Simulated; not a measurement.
AlN: energy above lowest point against volume scale

Free energy against uniform scaling of the volume at fixed shape and fractions; periodic cell, basis, potentials, k mesh and filling as listed. The results are calculated, by an electronic-structure code.

The cell before it is scaled or strained (space group Fm-3m, No. 225):
```
AlN
1.0
      0.0000     1.9690     1.9690
      1.9690     0.0000     1.9690
      1.9690     1.9690     0.0000
Al N
1 1
Direct
  0.00000 0.00000 0.00000
  0.50000 0.50000 0.50000
```

Settings of every row: functional PBEsol; dispersion none; potentials all-electron LAPW; k mesh 8x8x8; k shift 0x0x0; occupations fixed; smearing width 0 eV; spin none; basis error target 0.0005 eV/atom; SCF threshold exponent -6.

Limits: minimum outside the range.

| row | volume scale | V (Å³/atom) | energy above lowest point (meV/atom) |
| --- | --- | --- | --- |
| 1 | 0.94 | 7.176 | 147.1 |
| 2 | 0.96 | 7.328 | 104.4 |
| 3 | 0.98 | 7.481 | 69.9 |
| 4 | 1 | 7.634 | 42.9 |
| 5 | 1.02 | 7.786 | ? |
| 6 | 1.04 | 7.939 | 8.5 |
| 7 | 1.06 | 8.092 | 0 |

Question: what energy above lowest point should row 5 give?

Worked fit of energy above lowest point. Take u = (V_r/V)^(2/3) − 1 with V_r = 7.5575 Å³ an atom, which is twice the finite (Eulerian) strain; such expansions in the strain, on which the Birch-Murnaghan equation of state is built, carry the rest volume and the bulk modulus. The shown rows have u = 0.03514, 0.02077, 0.00681, -0.00669, -0.0323, -0.04453. Least squares give energy above lowest point = 55.47 + 2005.8 × u + 17076 × u² meV/atom; a straight line predicts inner rows, each left out in turn, worse (root mean square 11 against 0.1 meV/atom). The rows lie off it by 0.1, -0.1, 0.0, 0.1, 0.0, 0.0. The withheld row has u = -0.01966, so the fit gives 55.47 + 2005.8 × (-0.01966) + 17076 × (-0.01966)² = 22.6 meV/atom.

The calculation gave 22.6 meV/atom. The fit meets it to the printed digit.

Time and hardware: 7 timed runs behind this (inputs of 2 atoms) took 2.3 to 2.8 s of wall time each (median 2.5 s), on one thread of Arm Neoverse V2. The hosts were shared with other jobs. The program was a development build.
